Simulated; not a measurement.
Input file:

```yaml
crystal:
  lattice:
    - [0.0, 2.268735462, 2.268735462]
    - [2.268735462, 0.0, 2.268735462]
    - [2.268735462, 2.268735462, 0.0]
  atoms:
    - { symbol: Ti, position: [0.0, 0.0, 0.0] }
    - { symbol: H, position: [0.25, 0.25, 0.25] }
    - { symbol: H, position: [0.75, 0.75, 0.75] }
basis:
  ecutwfc: 420
kpoints:
  mp_grid: { grid: [16, 16, 16] }
hamiltonian:
  xc: pbe
scf:
  occupations: { method: gaussian, width: 0.1 }
output:
  forces: true
  stress: true
  eigenvalues: true
```

Run as
```bash
dft run input.yaml --threads 1 --pin off --max-ram 1331MiB --backend cpu --events-out ev --progress --plain --runs-dir out
```

Computed with DFT PBE, scalar-relativistic, plane waves, PAW.

From the run's log, abridged (iterations and final results):

```
SCF iter   1: F=—  HF=-2532.839580 eV  |F-HF|=—  |Δ(HF+E_count)|=         —  Δρ=3.93e-3  dr2=1.49e-3  ethr=1.77e-3  ⟨swp⟩=4.2  Hψ=8284  notcnv=0
SCF iter   2: F=—  HF=-2532.839633 eV  |F-HF|=—  |Δ(HF+E_count)|=   5.29e-5  Δρ=2.30e-3  dr2=5.56e-4  ethr=1.06e-5  ⟨swp⟩=1.0  Hψ=2755  notcnv=0
SCF iter   3: F=—  HF=-2532.839796 eV  |F-HF|=—  |Δ(HF+E_count)|=   1.63e-4  Δρ=4.72e-4  dr2=5.19e-5  ethr=3.97e-6  ⟨swp⟩=2.1  Hψ=2040  notcnv=0
SCF iter   4: F=—  HF=-2532.839766 eV  |F-HF|=—  |Δ(HF+E_count)|=   2.99e-5  Δρ=1.74e-4  dr2=5.42e-6  ethr=3.71e-7  ⟨swp⟩=2.7  Hψ=2630  notcnv=0
SCF iter   5: F=—  HF=-2532.839766 eV  |F-HF|=—  |Δ(HF+E_count)|=   2.34e-7  Δρ=4.70e-5  dr2=3.94e-7  ethr=3.87e-8  ⟨swp⟩=2.0  Hψ=1768  notcnv=0
SCF iter   6: F=-2532.839766 eV  HF=-2532.839766 eV  |F-HF|=1.80e-9  |Δ(HF+E_count)|=   2.04e-8  Δρ=4.97e-6  dr2=4.16e-9  ethr=7.14e-10  ⟨swp⟩=5.5  Hψ=6888  notcnv=0
SCF 1 converged in 6 iterations: F = -2532.839766 eV  dr2 = 4.16e-9
SCF converged after 6 iterations
Free energy (F): -2532.839766 eV
Harris-Foulkes:  -2532.839766 eV  (|F-HF|=1.80e-9)
Internal energy: -2532.828534 eV  (E = F + TS)
E sigma→0 (E₀):  -2532.834150 eV
Entropy (-TS):   -0.011232 eV (-3.744 meV/atom)
Fermi energy:    10.949643 eV
--- Per-component energies (eV) ---
  E_band       = -188.391228
  E_kinetic    = 299.634343
  E_local      = -922.823373  (includes V_loc(G=0)·N_el)
  E_nonlocal   = 10.492936
  E_hartree    = 371.146246
  E_xc         = -116.221518
  E_vxc        = -146.308946  (∫ρ·V_xc dr)
  E_paw        = -1048.365178  (= ΣΔE_a)
  E_vpaw       = -171.678592  (= ΣTr[D̂ρ^β])
  E_aug_tail   = -0.002154  (compensation charges beyond the density's cutoff)
  E_ewald      = -1126.689836
  E_smearing   = -0.011232  (= −TS)
--- Forces (eV/Å), atoms counted from 1 ---
  atom   1  Ti     0.00000000     0.00000000     0.00000000
  atom   2  H      0.00000000     0.00000000     0.00000000
  atom   3  H      0.00000000     0.00000000     0.00000000
--- Stress (GPa, compression-positive) ---
       -9.290894       0.000000       0.000000
        0.000000      -9.290894       0.000000
        0.000000       0.000000      -9.290894
  P = ⅓ Tr σ = -9.2909 GPa (-92.909 kbar)
--- Band table (eV; the first three rows and the last of 145) ---
  k-point 0: bands = ["-46.4045", "-22.5171", "-22.5171", "-22.5171", "0.8017", "10.7074", "10.7074", "10.7074", "11.3329", "12.2938", "12.2938"]
  k-point 1: bands = ["-46.4029", "-22.5288", "-22.5186", "-22.5186", "0.8920", "9.9083", "10.7438", "10.7438", "12.1891", "12.2717", "12.2717"]
  k-point 2: bands = ["-46.3985", "-22.5622", "-22.5228", "-22.5228", "1.1561", "8.9529", "10.8384", "10.8384", "12.2241", "12.2241", "13.2950"]
  k-point 144: bands = ["-46.3505", "-22.7150", "-22.7150", "-22.6209", "5.5123", "5.5123", "9.0668", "11.8177", "13.1163", "14.5033", "14.5033"]
```

The run converged.

Timing: the PBE single point behind this (3 atoms in its input) took 6.6 s (wall time) on one thread (processor not recorded). The program was a development build.
